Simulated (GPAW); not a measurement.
# Al (P-1) in GPAW: further runs

Aim: see how the results for Al move with the level of theory and the settings. Levels: rSCAN+D3(BJ), PBE+D3. Tasks: relaxation of cell and atoms.

Everything below comes from runs of GPAW 26.7.0. Logs are shortened: lines on timing, memory, paths and dates and some standing lists are left out, and cuts for length are marked. The log counts tension as positive stress, the text compression.

## Step 1: The cell of the first run

The typed cell holds 1 atom: a = 2.839 Å, b = 2.840 Å, c = 2.869 Å, α = 60.19°, β = 62.21°, γ = 59.49°.

## Step 2: Relaxation of cell and atoms, rSCAN+D3(BJ) (cell sheared at random, sigma 0.03, atoms nudged by 0.01 Å)

run.py reads:

```python
from ase.calculators.mixing import SumCalculator
from ase.filters import FrechetCellFilter
from ase.io import read, write
from ase.optimize import BFGS
from dftd3.ase import DFTD3
from gpaw import GPAW, PW

atoms = read('Al.cif')

calc = GPAW(mode=PW(600),
            xc='MGGA_X_RSCAN+MGGA_C_RSCAN',
            kpts={'size': (8, 8, 8), 'gamma': True},
            occupations={'name': 'fermi-dirac', 'width': 0.05},
            nbands=7,
            convergence={'density': 1e-05, 'energy': 1e-05},
            maxiter=150,
            txt='gpaw.txt')
atoms.calc = SumCalculator([calc, DFTD3(method='rscan', damping='d3bj')])
opt = BFGS(FrechetCellFilter(atoms), trajectory='relax.traj', logfile='-')
done = opt.run(fmax=0.02, steps=60)
calc.write('gs.gpw')
write('result.traj', atoms)
print('Converged:', done)
print('Cell:', atoms.cell.cellpar().round(4))
print('Volume:', round(atoms.get_volume(), 4))
print(atoms.get_scaled_positions().round(5))
```

Al.cif reads:

```cif
data_Al
_cell_length_a 2.83921617
_cell_length_b 2.83981678
_cell_length_c 2.86886080
_cell_angle_alpha 60.19086670
_cell_angle_beta 62.20984383
_cell_angle_gamma 59.48726544
_space_group_name_H-M_alt 'P1'
_space_group_name_Hall 'P 1'
_space_group_IT_number 1
loop_
_space_group_symop_operation_xyz
'x,y,z'
loop_
_atom_site_label
_atom_site_type_symbol
_atom_site_symmetry_multiplicity
_atom_site_Wyckoff_symbol
_atom_site_fract_x
_atom_site_fract_y
_atom_site_fract_z
_atom_site_occupancy
Al1 Al 1 a 0.0000000000 0.0000000000 0.0000000000 1
```

Potentials or basis: GPAW PAW data sets (gpaw-data 1.2.1), pw.

Started as:

```console
> OMP_NUM_THREADS=1 python run.py
```

gpaw.txt:

```text
__  _  _
 | _ |_)|_||  |
 |__||  | ||/\| - 26.7.0

Input parameters:
  mode=PW(ecut=600.0),
  convergence={'density': 1e-05, 'energy': 1e-05},
  kpts=MonkhorstPack(size=(8, 8, 8), gamma=True),
  maxiter=150,
  nbands=7,
  occupations=Occupations(name='fermi-dirac', width=0.05),
  xc=XC(name='MGGA_X_RSCAN+MGGA_C_RSCAN')

Diagonalizing LCAO Hamiltonian
Converting LCAO to pw mode

       Al

Atoms  # Å, Bohr magnetons
|   | symbol |        x |        y |        z |    initial magnetic moments |
|---|--------|----------|----------|----------|-----------------------------|
| 0 |     Al | 0.000000 | 0.000000 | 0.000000 | ( 0.0000,  0.0000,  0.0000) |

Unit cell  # Å
| periodic |        x |        y |        z |  lengths |    angles |
|----------|----------|----------|----------|----------|-----------|
|      yes | 2.839216 | 0.000000 | 0.000000 | 2.839216 | 60.190867 |
|      yes | 1.441860 | 2.446549 | 0.000000 | 2.839817 | 62.209844 |
|      yes | 1.337562 | 0.867106 | 2.385250 | 2.868861 | 59.487265 |

Number of symmetries: 2
Symmetry operations  # r_c * U_cc + t_c -> r_c
|   | kind |            matrix            |
|---|------|------------------------------|
| 0 |  E   |  1, 0, 0,  0, 1, 0,  0, 0, 1 |
| 1 |  i   | -1, 0, 0,  0,-1, 0,  0, 0,-1 |
[... 137 lines left out ...]
Fermi level: 7.025
Eigenvalues  # (at kpt = [0.000, 0.000, 0.000])
| band index |      eig [eV] | occ [0-2] |
|------------|---------------|-----------|
|          0 |        -4.691 |     2.000 |
|          1 |        19.601 |     0.000 |
|          2 |        20.685 |     0.000 |
|          3 |        20.990 |     0.000 |
|          4 |        21.305 |     0.000 |
|          5 |        22.204 |     0.000 |
|          6 |        22.919 |     0.000 |

No gap
No difference between direct/indirect transitions

Stress tensor  # eV/Ang^3
|         x |        y |         z |
|-----------|----------|-----------|
|  0.016197 | 0.010745 | -0.009580 |
|  0.010745 | 0.013571 |  0.005510 |
| -0.009580 | 0.005510 |  0.017569 |

Forces  # eV/Ang
|       x |       y |       z |
|---------|---------|---------|
| 0.00000 | 0.00000 | 0.00000 |  # Al   0

Interpolating wave functions to new cell

       Al

Atoms  # Å, Bohr magnetons
|   | symbol |        x |        y |        z |    initial magnetic moments |
|---|--------|----------|----------|----------|-----------------------------|
| 0 |     Al | 0.000000 | 0.000000 | 0.000000 | ( 0.0000,  0.0000,  0.0000) |

Unit cell  # Å
| periodic |        x |         y |        z |  lengths |    angles |
|----------|----------|-----------|----------|----------|-----------|
|      yes | 2.820301 | -0.007174 | 0.006400 | 2.820318 | 60.302527 |
|      yes | 1.426072 |  2.428122 | 0.000071 | 2.815930 | 62.071261 |
|      yes | 1.331837 |  0.855387 | 2.370460 | 2.850361 | 59.719474 |

Number of symmetries: 2
Symmetry operations  # r_c * U_cc + t_c -> r_c
|   | kind |            matrix            |
|---|------|------------------------------|
| 0 |  E   |  1, 0, 0,  0, 1, 0,  0, 0, 1 |
| 1 |  i   | -1, 0, 0,  0,-1, 0,  0, 0,-1 |
[... 142 lines left out ...]
Fermi level: 7.189
Eigenvalues  # (at kpt = [0.000, 0.000, 0.000])
| band index |      eig [eV] | occ [0-2] |
|------------|---------------|-----------|
|          0 |        -4.642 |     2.000 |
|          1 |        19.916 |     0.000 |
|          2 |        20.978 |     0.000 |
|          3 |        21.280 |     0.000 |
|          4 |        21.769 |     0.000 |
|          5 |        22.654 |     0.000 |
|          6 |        23.396 |     0.000 |

No gap
No difference between direct/indirect transitions

Stress tensor  # eV/Ang^3
|         x |        y |         z |
|-----------|----------|-----------|
|  0.005960 | 0.006994 | -0.008548 |
|  0.006994 | 0.003098 |  0.004446 |
| -0.008548 | 0.004446 |  0.008069 |

Forces  # eV/Ang
|       x |       y |       z |
|---------|---------|---------|
| 0.00000 | 0.00000 | 0.00000 |  # Al   0

Interpolating wave functions to new cell

       Al

Atoms  # Å, Bohr magnetons
|   | symbol |        x |        y |        z |    initial magnetic moments |
|---|--------|----------|----------|----------|-----------------------------|
| 0 |     Al | 0.000000 | 0.000000 | 0.000000 | ( 0.0000,  0.0000,  0.0000) |

Unit cell  # Å
| periodic |        x |         y |        z |  lengths |    angles |
|----------|----------|-----------|----------|----------|-----------|
|      yes | 2.784069 | -0.020801 | 0.022951 | 2.784242 | 60.495881 |
|      yes | 1.395927 |  2.394719 | 0.000989 | 2.771875 | 61.643873 |
|      yes | 1.324511 |  0.832276 | 2.341682 | 2.816112 | 60.190273 |

Number of symmetries: 2
Symmetry operations  # r_c * U_cc + t_c -> r_c
|   | kind |            matrix            |
|---|------|------------------------------|
| 0 |  E   |  1, 0, 0,  0, 1, 0,  0, 0, 1 |
| 1 |  i   | -1, 0, 0,  0,-1, 0,  0, 0,-1 |
[... 108 lines left out ...]
|iter     | |      energy | eigst |  dens |
|---------|-|-------------|-------|-------|
|iter:   1| |  -10.726602 | -0.81 |       |
|iter:   2| |   -8.274755 | -1.06 | -1.74 |
|iter:   3| |   -8.274828 | -4.63 | -1.84 |
|iter:   4| |   -8.274653 | -4.34 | -1.85 |
|iter:   5| |   -8.274555 | -4.82 | -2.41 |
|iter:   6| |   -8.274552 | -8.20c| -2.57 |
|iter:   7| |   -8.274544c| -6.60 | -2.60 |
|iter:   8| |   -8.274544c| -7.85c| -2.79 |
|iter:   9| |   -8.274543c| -8.50c| -2.82 |
|iter:  10| |   -8.274542c| -8.24c| -2.90 |
|iter:  11| |   -8.274542c| -7.63c| -3.19 |
|iter:  12| |   -8.274541c| -8.41c| -3.25 |
|iter:  13| |   -8.274541c| -8.23c| -3.70 |
|iter:  14| |   -8.274541c| -9.29c| -5.42c|

Converged in 14 steps
Energy contributions relative to reference atoms: (reference = -6603.423265)
[... 46 lines left out ...]
Atoms  # Å, Bohr magnetons
|   | symbol |        x |        y |        z |    initial magnetic moments |
|---|--------|----------|----------|----------|-----------------------------|
| 0 |     Al | 0.000000 | 0.000000 | 0.000000 | ( 0.0000,  0.0000,  0.0000) |

Unit cell  # Å
| periodic |        x |         y |        z |  lengths |    angles |
|----------|----------|-----------|----------|----------|-----------|
|      yes | 2.784699 | -0.020045 | 0.026940 | 2.784902 | 60.517450 |
|      yes | 1.396891 |  2.395984 | 0.000817 | 2.773453 | 61.503805 |
|      yes | 1.328414 |  0.830761 | 2.343643 | 2.819133 | 60.171025 |

Number of symmetries: 2
Symmetry operations  # r_c * U_cc + t_c -> r_c
|   | kind |            matrix            |
|---|------|------------------------------|
| 0 |  E   |  1, 0, 0,  0, 1, 0,  0, 0, 1 |
| 1 |  i   | -1, 0, 0,  0,-1, 0,  0, 0,-1 |
[... 170 lines left out ...]
Atoms  # Å, Bohr magnetons
|   | symbol |        x |        y |        z |    initial magnetic moments |
|---|--------|----------|----------|----------|-----------------------------|
| 0 |     Al | 0.000000 | 0.000000 | 0.000000 | ( 0.0000,  0.0000,  0.0000) |

Unit cell  # Å
| periodic |        x |        y |         z |  lengths |    angles |
|----------|----------|----------|-----------|----------|-----------|
|      yes | 2.889818 | 0.044701 |  0.501537 | 2.933357 | 63.380240 |
|      yes | 1.505400 | 2.541824 | -0.017658 | 2.954219 | 46.591713 |
|      yes | 1.799578 | 0.643537 |  2.625390 | 3.247352 | 59.062526 |

Number of symmetries: 2
Symmetry operations  # r_c * U_cc + t_c -> r_c
|   | kind |            matrix            |
|---|------|------------------------------|
| 0 |  E   |  1, 0, 0,  0, 1, 0,  0, 0, 1 |
| 1 |  i   | -1, 0, 0,  0,-1, 0,  0, 0,-1 |
[... 358 lines left out ...]
Atoms  # Å, Bohr magnetons
|   | symbol |        x |        y |        z |    initial magnetic moments |
|---|--------|----------|----------|----------|-----------------------------|
| 0 |     Al | 0.000000 | 0.000000 | 0.000000 | ( 0.0000,  0.0000,  0.0000) |

Unit cell  # Å
| periodic |        x |         y |        z |  lengths |    angles |
|----------|----------|-----------|----------|----------|-----------|
|      yes | 2.783090 | -0.019964 | 0.032328 | 2.783349 | 60.547201 |
|      yes | 1.396129 |  2.395205 | 0.000588 | 2.772396 | 61.309634 |
|      yes | 1.332405 |  0.827455 | 2.342948 | 2.819466 | 60.175794 |

Number of symmetries: 2
Symmetry operations  # r_c * U_cc + t_c -> r_c
|   | kind |            matrix            |
|---|------|------------------------------|
| 0 |  E   |  1, 0, 0,  0, 1, 0,  0, 0, 1 |
| 1 |  i   | -1, 0, 0,  0,-1, 0,  0, 0,-1 |
[... 1486 lines left out ...]
Stress tensor  # eV/Ang^3
|         x |         y |         z |
|-----------|-----------|-----------|
| -0.013489 |  0.000423 | -0.000142 |
|  0.000423 | -0.013543 | -0.000496 |
| -0.000142 | -0.000496 | -0.013147 |

Forces  # eV/Ang
|       x |       y |       z |
|---------|---------|---------|
| 0.00000 | 0.00000 | 0.00000 |  # Al   0

# Writing to gs.gpw (mode='')
```

It took 7.3 min on 1 thread of Intel Xeon 6975P-C (Granite Rapids), shared host; peak memory 0.43 GiB.

What came out:

- Free energy: -8.4870 eV
- Relaxed volume: 15.69 Å³/atom
- Relaxed cell: a = 2.773 Å, b = 2.774 Å, c = 2.847 Å, α = 60.88°, β = 60.86°, γ = 59.98°
- Space group after relaxing (to 0.05 Å): R-3m (No. 166)
- Energy gained by relaxing: 20.0 meV/atom
- Ionic steps: 14
- Pressure after relaxing: 0.0 GPa
- Band gap on the k mesh: none (metal or under the smearing width)
- Dispersion energy per atom: -0.207 eV

The path:
```
step  energy change (eV)  largest force (eV/Å)  pressure (GPa)  volume (Å³)
   1              0.0000                0.0000           -4.46        16.57
   2             -0.0092                0.0000           -2.93        16.24
   3             -0.0161                0.0000            0.40        15.63
   4             -0.0166                0.0000            0.30        15.65
   5              0.2860                0.0000            1.72        17.33
   6             -0.0181                0.0000           -1.07        15.87
   7             -0.0171                0.0000            0.47        15.62
   8             -0.0187                0.0000           -0.36        15.74
   9             -0.0188                0.0000           -0.43        15.76
  10             -0.0189                0.0000           -0.47        15.76
  11             -0.0193                0.0000           -0.50        15.76
  12             -0.0197                0.0000           -0.40        15.75
  13             -0.0200                0.0000           -0.13        15.71
  14             -0.0200                0.0000           -0.01        15.69
```

Final structure:
```yaml
crystal:
  lattice:
    - [2.77271, -0.01167, 0.04870]
    - [1.39817, 2.39570, -0.00072]
    - [1.34868, 0.81772, 2.37052]
  atoms:
    - { symbol: Al, position: [0.00000, 0.00000, 0.00000] }
```

Levels at points of the mesh, in eV from the Fermi level:
| k point | band 1 | band 2 | band 3 | band 4 |
| --- | --- | --- | --- | --- |
| (0.00, 0.00, 0.00) | -12.09 | 12.81 | 14.18 | 14.19 |
| (0.00, 0.00, 0.50) | -5.30 | -5.05 | 12.94 | 12.95 |
| (0.00, 0.50, 0.00) | -5.00 | -4.36 | 11.83 | 12.42 |
| (0.00, 0.50, 0.50) | -3.20 | -1.51 | 5.55 | 5.82 |
| (0.50, 0.00, 0.00) | -4.99 | -4.35 | 11.82 | 12.40 |
| (0.50, 0.00, 0.50) | -3.21 | -1.52 | 5.55 | 5.84 |
| (0.50, 0.50, 0.00) | -3.21 | -1.53 | 5.56 | 5.84 |
| (0.50, 0.50, 0.50) | -5.00 | -4.36 | 11.81 | 12.39 |

Caveat: the real-space grid changes only in steps as the cell moves; the PAW data sets were made with another functional, which shifts forces and pressure a little; pairwise dispersion overbinds metals, which lowers pressure and volume.

## Step 3: Relaxation of cell and atoms, PBE+D3 (cell sheared at random, sigma 0.03, atoms nudged by 0.01 Å)

run.py reads:

```python
from ase import Atoms
from ase.calculators.mixing import SumCalculator
from ase.filters import FrechetCellFilter
from ase.io import write
from ase.optimize import FIRE
from dftd3.ase import DFTD3
from gpaw import GPAW, PW

atoms = Atoms(['Al'],
              cell=[[-0.02045521, 1.97065405, 2.04383284],
                    [2.00265691, 0.00996627, 2.01341136],
                    [2.05929448, 1.99687013, -0.04667129]],
              scaled_positions=[[0.0, 0.0, 0.0]],
              pbc=True)

calc = GPAW(mode=PW(600),
            xc='PBE',
            kpts={'size': (8, 8, 8), 'gamma': True},
            occupations={'name': 'fermi-dirac', 'width': 0.05},
            nbands=7,
            convergence={'density': 1e-05, 'energy': 1e-05},
            maxiter=150,
            txt='gpaw.txt')
atoms.calc = SumCalculator([calc, DFTD3(method='pbe', damping='d3zero')])
opt = FIRE(FrechetCellFilter(atoms), trajectory='relax.traj', logfile='-')
done = opt.run(fmax=0.05, steps=40)
calc.write('gs.gpw')
write('result.traj', atoms)
print('Converged:', done)
print('Cell:', atoms.cell.cellpar().round(4))
print('Volume:', round(atoms.get_volume(), 4))
print(atoms.get_scaled_positions().round(5))
```

Potentials or basis: GPAW PAW data sets (gpaw-data 1.2.1), pw.

Started as:

```console
> OMP_NUM_THREADS=1 python run.py
```

gpaw.txt:

```text
__  _  _
 | _ |_)|_||  |
 |__||  | ||/\| - 26.7.0

Input parameters:
  mode=PW(ecut=600.0),
  convergence={'density': 1e-05, 'energy': 1e-05},
  kpts=MonkhorstPack(size=(8, 8, 8), gamma=True),
  maxiter=150,
  nbands=7,
  occupations=Occupations(name='fermi-dirac', width=0.05),
  xc=XC(name='PBE')

Diagonalizing LCAO Hamiltonian
Converting LCAO to pw mode

       Al

Atoms  # Å, Bohr magnetons
|   | symbol |        x |        y |        z |    initial magnetic moments |
|---|--------|----------|----------|----------|-----------------------------|
| 0 |     Al | 0.000000 | 0.000000 | 0.000000 | ( 0.0000,  0.0000,  0.0000) |

Unit cell  # Å
| periodic |         x |        y |         z |  lengths |    angles |
|----------|-----------|----------|-----------|----------|-----------|
|      yes | -0.020455 | 1.970654 |  2.043833 | 2.839216 | 60.190867 |
|      yes |  2.002657 | 0.009966 |  2.013411 | 2.839817 | 62.209844 |
|      yes |  2.059294 | 1.996870 | -0.046671 | 2.868861 | 59.487265 |

Number of symmetries: 2
Symmetry operations  # r_c * U_cc + t_c -> r_c
|   | kind |            matrix            |
|---|------|------------------------------|
| 0 |  E   |  1, 0, 0,  0, 1, 0,  0, 0, 1 |
| 1 |  i   | -1, 0, 0,  0,-1, 0,  0, 0,-1 |
[... 136 lines left out ...]
Fermi level: 7.052
Eigenvalues  # (at kpt = [0.000, 0.000, 0.000])
| band index |      eig [eV] | occ [0-2] |
|------------|---------------|-----------|
|          0 |        -3.989 |     2.000 |
|          1 |        18.959 |     0.000 |
|          2 |        19.975 |     0.000 |
|          3 |        20.266 |     0.000 |
|          4 |        20.360 |     0.000 |
|          5 |        21.203 |     0.000 |
|          6 |        21.863 |     0.000 |

No gap
No difference between direct/indirect transitions

Stress tensor  # eV/Ang^3
|        x |         y |        z |
|----------|-----------|----------|
| 0.004756 |  0.005434 | 0.000465 |
| 0.005434 | -0.014136 | 0.001654 |
| 0.000465 |  0.001654 | 0.010214 |

Forces  # eV/Ang
|       x |       y |       z |
|---------|---------|---------|
| 0.00000 | 0.00000 | 0.00000 |  # Al   0

Interpolating wave functions to new cell

       Al

Atoms  # Å, Bohr magnetons
|   | symbol |        x |        y |        z |    initial magnetic moments |
|---|--------|----------|----------|----------|-----------------------------|
| 0 |     Al | 0.000000 | 0.000000 | 0.000000 | ( 0.0000,  0.0000,  0.0000) |

Unit cell  # Å
| periodic |         x |        y |         z |  lengths |    angles |
|----------|-----------|----------|-----------|----------|-----------|
|      yes | -0.022347 | 1.970911 |  2.035911 | 2.833712 | 60.273588 |
|      yes |  1.997049 | 0.007617 |  2.005964 | 2.830575 | 62.136044 |
|      yes |  2.051940 | 1.995859 | -0.047244 | 2.862891 | 59.637789 |
[... 2123 lines left out ...]
convergence criteria:
[... 6 lines left out ...]
|iter     | |      energy | eigst |  dens |
|---------|-|-------------|-------|-------|
|iter:   1| |   -3.732696 | -3.16 |       |
|iter:   2| |   -3.732694 | -8.26c| -2.59 |
|iter:   3| |   -3.732674c| -6.86 | -2.61 |
|iter:   4| |   -3.732673c| -7.83c| -3.26 |
|iter:   5| |   -3.732673c| -8.71c| -4.47 |
|iter:   6| |   -3.732673c| -9.23c| -4.96 |
|iter:   7| |   -3.732673c|-10.16c| -6.35c|

Converged in 7 steps
Energy contributions relative to reference atoms: (reference = -6603.423265)

Energy contributions:
  Kinetic:           4.411934
  Coulomb:          -2.329815
  Zero:             -0.006932
  External:          0.000000
  Xc:               -5.806748
  Entropy:          -0.002222
  Spinorbit:         0.000000
  ----------------------------
  Free energy:      -3.733784
  Extrapolated:     -3.732673

dipole moment: (-6.883981, -6.879444, -6.785417)  # |e|*Ang

Fermi level: 7.199
Eigenvalues  # (at kpt = [0.000, 0.000, 0.000])
| band index |      eig [eV] | occ [0-2] |
|------------|---------------|-----------|
|          0 |        -3.930 |     2.000 |
|          1 |        19.531 |     0.000 |
|          2 |        20.282 |     0.000 |
|          3 |        20.343 |     0.000 |
|          4 |        21.039 |     0.000 |
|          5 |        21.919 |     0.000 |
|          6 |        22.018 |     0.000 |
[... 4 lines left out ...]
Stress tensor  # eV/Ang^3
|         x |         y |         z |
|-----------|-----------|-----------|
| -0.010248 | -0.000173 | -0.001301 |
| -0.000173 | -0.013258 |  0.000546 |
| -0.001301 |  0.000546 | -0.009885 |

Forces  # eV/Ang
|       x |       y |       z |
|---------|---------|---------|
| 0.00000 | 0.00000 | 0.00000 |  # Al   0

# Writing to gs.gpw (mode='')
```

It took 88 s on 1 thread of Intel Xeon 6975P-C (Granite Rapids), shared host; peak memory 0.24 GiB.

What came out:

```yaml
Free_energy: -3.8991 eV
Relaxed_volume: 16.22 Å³/atom
Relaxed_cell: a = 2.819 Å, b = 2.817 Å, c = 2.861 Å, α = 60.49°, β = 60.71°, γ = 60.00°
Space_group_after_relaxing_to_0.05_Å: R-3m (No. 166)
Energy_gained_by_relaxing: 8.1 meV/atom
Ionic_steps: 13
Pressure_after_relaxing: -0.2 GPa
Band_gap_on_the_k_mesh: none (metal or under the smearing width)
Dispersion_energy_per_atom: -0.165 eV
```

The path:
```
step  energy change (eV)  largest force (eV/Å)  pressure (GPa)  volume (Å³)
   1              0.0000                0.0000           -1.91        16.57
   2             -0.0021                0.0000           -1.45        16.47
   3             -0.0049                0.0000           -0.62        16.30
   4             -0.0059                0.0000            0.39        16.11
   5             -0.0060                0.0000            0.36        16.11
   6             -0.0061                0.0000            0.31        16.12
   7             -0.0062                0.0000            0.23        16.14
   8             -0.0064                0.0000            0.15        16.15
   9             -0.0067                0.0000            0.06        16.17
  10             -0.0071                0.0000           -0.01        16.18
  11             -0.0074                0.0000           -0.08        16.20
  12             -0.0078                0.0000           -0.14        16.21
  13             -0.0081                0.0000           -0.17        16.22
```

Final structure:
```
CELL_PARAMETERS angstrom
-0.00403 1.99001 1.99704
1.99213 0.00057 1.99237
2.02567 2.02055 -0.03311
ATOMIC_POSITIONS crystal
Al 0.00000 0.00000 0.00000
```

Caveat: the real-space grid changes only in steps as the cell moves; pairwise dispersion overbinds metals, which lowers pressure and volume.
